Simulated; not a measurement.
Runs of the program on ZrS2. Symmetry: P-3m1, No. 164, trigonal system. Conventional cell: a = 3.691 Å, b = 3.691 Å, c = 6.041 Å, α = 90.00°, β = 90.00°, γ = 120.00°. Zr (site symmetry -3m) has 6 S at 2.57 Å as nearest neighbours. S (site symmetry 3m) has 3 Zr at 2.57 Å as nearest neighbours. The cell is a database's computed one.

| task | level | spin | cell | k mesh | cutoff (eV) | smearing | atoms under strain | points for each segment of the path | gap on the mesh (eV) | pressure (GPa) | relaxed volume (Å³/atom) |
| --- | --- | --- | --- | --- | --- | --- | --- | --- | --- | --- | --- |
| elastic constants | PBEsol | off | as given | 7 × 7 × 4 | 420 | fixed | relaxed | - | 1.05 | -1.8 | - |
| band structure | r2SCAN | SOC, no magnetisation | as given | 8 × 8 × 5 | 500 | fermi-dirac 0.05 eV | - | 14 | 1.36 | 0.0 | - |
| relaxation of cell and atoms | BPBE | off | relaxed | 8 × 8 × 5 | 420 | fermi-dirac 0.05 eV | - | - | 1.21 | 0.0 | 35.79 |
| relaxation of cell and atoms | revPBE+D4 | off | relaxed | 8 × 8 × 5 | 420 | fermi-dirac 0.05 eV | - | - | (a) | 0.0 | (b) |

Alike in all rows: potentials or basis built-in PAW.

Task: Estimate the missing entries.

Result: (a) 0.72; (b) 21.78.

Caveats: the PAW data sets come from PBE, with cores solved anew for the run's functional, which leaves a small shift of forces and pressure; odd divisions of the mesh miss points on the zone boundary, where band edges often lie, so the gap on the mesh can be too wide (some runs); the plane-wave basis is chosen anew once the cell has moved, so the energies of steps on either side of that aren't comparable (some runs); this functional lacks dispersion, which binds the layers, so the pressure and a relaxed spacing across them are unreliable (some runs); the volume moved by over 15 % (some runs).

A k mesh can miss the band edges, and rows without SOC leave out spin-orbit coupling on Zr.

Runs at the PBE level aren't shown here.

Wall time of the runs with 3 atoms in the input: revPBE+D4 cell relaxation, 8 s; BPBE cell relaxation, 26 s; PBEsol elastic-constant run, 34 s; r2SCAN band structure with spin-orbit coupling, 65 s. They ran on 2 threads of Arm Neoverse V2. Launch command: `dft run input.yaml --threads 2 --pin off --max-ram 5120MiB --backend cpu --events-out ev --progress --plain --runs-dir out`. The times give a sense of scale, and aren't a controlled comparison. The hosts were shared, so the times are rough. The program was a development build.
